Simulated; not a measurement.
**Bi: the effect of target pressure**

Bi:

```
CELL_PARAMETERS angstrom
-1.98143 1.98143 1.98143
1.98143 -1.98143 1.98143
1.98143 1.98143 -1.98143
ATOMIC_POSITIONS crystal
Bi 0.00000 0.00000 0.00000
```

This isn't the form of Bi at room conditions, which is rhombohedral.

Alike in all runs:

| Property | Result |
| --- | --- |
| Program | unnamed code |
| Task | relaxation of cell and atoms |
| Functional | PBEsol |
| Potentials or basis | all-electron LAPW, scalar-relativistic |
| Basis error allowed | 0.001 eV/atom |
| k mesh | 9 × 9 × 9 |
| Occupations | fermi-dirac, width 0.05 eV |
| Spin | no spin polarisation |

Each run relaxes the cell or the atoms first.

| target pressure | relaxed volume (Å³/atom) |
| --- | --- |
| 0 GPa | 30.07 |
| 5 GPa | ? |
| 10 GPa | 26.42 |
| 20 GPa | 24.35 |
| 30 GPa | 22.94 |

Q: What does the run with target pressure 5 GPa give?

A: Relaxed volume 27.94 Å³/atom.

Worked out: In Murnaghan's law V^(-B') rises as a straight line in P. The other rows fit best with B' = 4.5, V0 = 30.08 Å³/atom and B0 = 57 GPa, which gives 27.92 Å³/atom at 5 GPa, against the run's 27.94.

Caveats: the volume moved by over 15 % (some runs).

Timing: 5 timed runs behind this (PBEsol cell relaxation) took 11 to 14 s of wall time each (median 13 s), on one thread of Arm Neoverse V1. Launch command: `dft run input.yaml --threads 1 --pin off --max-ram 3072MiB --backend cpu --events-out ev --progress --plain --runs-dir out`. The hosts were shared, and the program was a development build.
